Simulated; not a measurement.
Runs of the program on TiNb. The structure is orthorhombic, space group Cmmm (No. 65). The conventional cell has a = 3.282 Å, b = 4.636 Å, c = 4.646 Å, α = 90.00°, β = 90.00°, γ = 90.00°. Nb (site symmetry mmm) has 4 Nb at 2.84 Å and 4 Ti at 2.84 Å as nearest neighbours. Around Ti (site symmetry mmm) lie 4 Ti at 2.84 Å and 4 Nb at 2.84 Å. The cell comes from a database or a generator and needn't be the stable form of this composition.

```csv
task,level,potentials or basis,spin,k mesh,cutoff (eV),basis error allowed,pressure (GPa)
band structure,LDA,"all-electron LAPW, scalar-relativistic",off,10 × 10 × 6,227,0.001 eV/atom,-10.0
band structure,PBEsol,"all-electron LAPW, relativistic spinors","SOC, no magnetisation",8 × 8 × 4,230,0.001 eV/atom,-5.9
band structure,PBEsol,"all-electron LAPW, scalar-relativistic",off,8 × 8 × 4,227,0.001 eV/atom,-5.9
band structure,PBEsol,"all-electron LAPW, scalar-relativistic",off,10 × 10 × 6,227,0.001 eV/atom,(a)
```

Alike in all rows: cell as given; smearing fermi-dirac 0.05 eV.

Task: Fill in the values left out.

Result: (a) -5.8.

Caveats: the k mesh is thin for a metal, which can move the energy by tens of meV per atom (some runs).

Not every run made on this cell is shown here.

Timing: 4 timed runs behind this (inputs of 2 atoms) needed 23 s to 3.9 min of wall time each, on one thread of Intel Xeon Platinum 8488C (Sapphire Rapids) or Intel Xeon at 2.5 GHz (Skylake/Cascade Lake). The hosts were shared with other jobs. The program was a development build.
